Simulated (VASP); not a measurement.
# Assorted systems: electron-phonon matrix elements along a path

PBE, electron-phonon matrix elements, VASP 6.6.1. Variation: highest valence state at Gamma, pseudo matrix elements; Matrix elements (ELPH_DECOMPOSE): VDQ.

| System | Space group | k mesh | ELPH_SELFEN_BAND_STOP | Coupling from Gamma to X, over all modes and the final bands (meV) | Coupling from Gamma to L, over all modes and the final bands (meV) | Coupling from Gamma to K, over all modes and the final bands (meV) | Coupling from Gamma to W, over all modes and the final bands (meV) |
|---|---|---|---|---|---|---|---|
| Si | Fd-3m | 6 × 6 × 6 | 4 | 290 | 337 | 285 | 275 |
| SiC | F-43m | 8 × 8 × 8 | 4 | 420 | 471 | 419 | 412 |
| GaP | F-43m | 6 × 6 × 6 | 9 | 343 | 372 | 343 | 337 |
| InP | F-43m | 6 × 6 × 6 | 9 | 336 | 362 | 334 | 328 |
| CdSe | F-43m | 6 × 6 × 6 | 9 | 316 | 345 | 313 | 307 |

Limits: Values that sum over different numbers of final bands can't be compared; for GaP, InP, CdSe: the force constants come from a small supercell; for InP, CdSe: runs without spin-orbit coupling miss its shifts and splittings of the bands, which are large with heavy elements.

## Input for InP (F-43m)

INCAR.step1:
```
ALGO = Normal
EDIFF = 1E-8
EDIFFG = -0.001
EFERMI = MIDGAP
ENCUT = 340
GGA = PE
IBRION = 2
ISIF = 3
ISMEAR = 0
LASPH = T
LCHARG = F
LREAL = F
LWAVE = F
NELM = 100
NSW = 60
PREC = Accurate
SIGMA = 0.01
```

INCAR.step2, as INCAR.step1 but for:
```
- EDIFFG = -0.001
- IBRION = 2
- ISIF = 3
- NSW = 60
+ LEPSILON = T
```

INCAR.step3:
```
ALGO = Normal
EDIFF = 1E-6
EFERMI = MIDGAP
ELPH_POT_GENERATE = T
ELPH_POT_LATTICE = 0.0000000000 2.9737636336 2.9737636336 2.9737636336 0.0000000000 2.9737636336 2.9737636336 2.9737636336 0.0000000000
ENCUT = 340
GGA = PE
IBRION = 6
ISMEAR = 0
KPAR = 2
LASPH = T
LCHARG = F
LREAL = F
LWAVE = F
NELM = 100
NFREE = 2
NSW = 1
PHON_BORN_CHARGES = 2.67374 0.00000 0.00000 0.00000 2.67374 0.00000 0.00000 0.00000 2.67374 -2.67374 0.00000 0.00000 0.00000 -2.67374 0.00000 0.00000 0.00000 -2.67374
PHON_DIELECTRIC = 17.34294 0.00000 0.00000 0.00000 17.34294 0.00000 0.00000 0.00000 17.34294
POTIM = 0.015
PREC = Accurate
SIGMA = 0.01
```

INCAR.step4:
```
ALGO = Normal
EDIFF = 1E-8
EFERMI = MIDGAP
ELPH_DECOMPOSE = VDQ
ELPH_DRIVER = MELS
ELPH_IGNORE_IMAG_PHONONS = T
ELPH_NBANDS = 9
ELPH_RUN = T
ELPH_SELFEN_BAND_START = 1
ELPH_SELFEN_BAND_STOP = 9
ELPH_SELFEN_IKPT = 1
ENCUT = 340
GGA = PE
ISMEAR = 0
LASPH = T
LCHARG = F
LREAL = F
LWAVE = F
NELM = 100
PREC = Accurate
SIGMA = 0.01
```

KPOINTS.step1:
```
k-points
0
Gamma
  9 9 9
```

KPOINTS.step2:
```
k-points
0
Gamma
  10 10 10
```

KPOINTS.step3:
```
Automatic mesh
0
Gamma
  2 2 2
  0 0 0
```

KPOINTS.step4:
```
k-points
0
Gamma
  6 6 6
```

KPOINTS_ELPH:
```
path GXWKGLUWLK,UX
11
line-mode
reciprocal
 0.0000000000  0.0000000000  0.0000000000  G
 0.5000000000  0.0000000000  0.5000000000  X

 0.5000000000  0.0000000000  0.5000000000  X
 0.5000000000  0.2500000000  0.7500000000  W

 0.5000000000  0.2500000000  0.7500000000  W
 0.3750000000  0.3750000000  0.7500000000  K

 0.3750000000  0.3750000000  0.7500000000  K
[... 10 lines left out ...]

 0.5000000000  0.2500000000  0.7500000000  W
 0.5000000000  0.5000000000  0.5000000000  L

 0.5000000000  0.5000000000  0.5000000000  L
 0.3750000000  0.3750000000  0.7500000000  K

 0.6250000000  0.2500000000  0.6250000000  U
 0.5000000000  0.0000000000  0.5000000000  X
```

POSCAR.step1:
```
InP
1.0
    0.0000000000      2.9305000000      2.9305000000
    2.9305000000      0.0000000000      2.9305000000
    2.9305000000      2.9305000000      0.0000000000
In P
1 1
Direct
    0.0000000000      0.0000000000      0.0000000000
    0.7500000000      0.7500000000      0.7500000000
```

POSCAR.step2:
```
In P
 1.0000000000000000
     0.0000000000000000    2.9737636335891051    2.9737636335891051
     2.9737636335891051   -0.0000000000000000    2.9737636335891051
     2.9737636335891051    2.9737636335891051    0.0000000000000000
 In  P
   1   1
Direct
  0.0000000000000000  0.0000000000000000 -0.0000000000000000
  0.7500000000000000  0.7500000000000000  0.7500000000000000
```

POSCAR.step3:
```
In P
 1.0000000000000000
     0.0000000000000000    5.9475272671782102    5.9475272671782102
     5.9475272671782102    0.0000000000000000    5.9475272671782102
     5.9475272671782102    5.9475272671782102    0.0000000000000000
 In  P
   8   8
Direct
  0.0000000000000000  0.0000000000000000 -0.0000000000000000
  0.0000000000000000  0.0000000000000000  0.4999999999999999
  0.0000000000000000  0.4999999999999999 -0.0000000000000000
 -0.0000000000000001  0.4999999999999999  0.5000000000000001
  0.4999999999999999  0.0000000000000000 -0.0000000000000000
  0.4999999999999999 -0.0000000000000001  0.5000000000000001
  0.4999999999999999  0.4999999999999999 -0.0000000000000000
  0.4999999999999999  0.4999999999999999  0.4999999999999999
  0.3750000000000000  0.3750000000000000  0.3750000000000000
  0.3750000000000001  0.3750000000000001  0.8750000000000000
  0.3749999999999999  0.8750000000000000  0.3750000000000002
  0.3750000000000001  0.8750000000000000  0.8750000000000000
  0.8750000000000000  0.3749999999999999  0.3750000000000002
  0.8750000000000000  0.3750000000000001  0.8750000000000000
  0.8750000000000000  0.8750000000000000  0.3750000000000001
  0.8750000000000000  0.8750000000000000  0.8750000000000000
```

Commands (each step's output is kept before the next begins):
```
cat potpaw_PBE.64/In_d/POTCAR potpaw_PBE.64/P/POTCAR > POTCAR
cp INCAR.step1 INCAR
cp KPOINTS.step1 KPOINTS
cp POSCAR.step1 POSCAR
mpirun -np 4 vasp_std > vasp.out
cp CONTCAR POSCAR
cp INCAR.step2 INCAR
cp KPOINTS.step2 KPOINTS
cp POSCAR.step2 POSCAR
mpirun -np 4 vasp_std > vasp.out
cp INCAR.step3 INCAR
cp KPOINTS.step3 KPOINTS
cp POSCAR.step3 POSCAR
mpirun -np 4 vasp_std > vasp.out
cp CONTCAR_ELPH POSCAR
cp INCAR.step4 INCAR
cp KPOINTS.step4 KPOINTS
mpirun -np 4 vasp_std > vasp.out
```

Time and hardware: 5 timed runs behind this (inputs of 2 atoms) took 7 to 26 min of wall time each (median 8.9 min), on 4 MPI ranks of various AMD EPYC and Intel Xeon processors. The hosts were shared, so the times are rough.
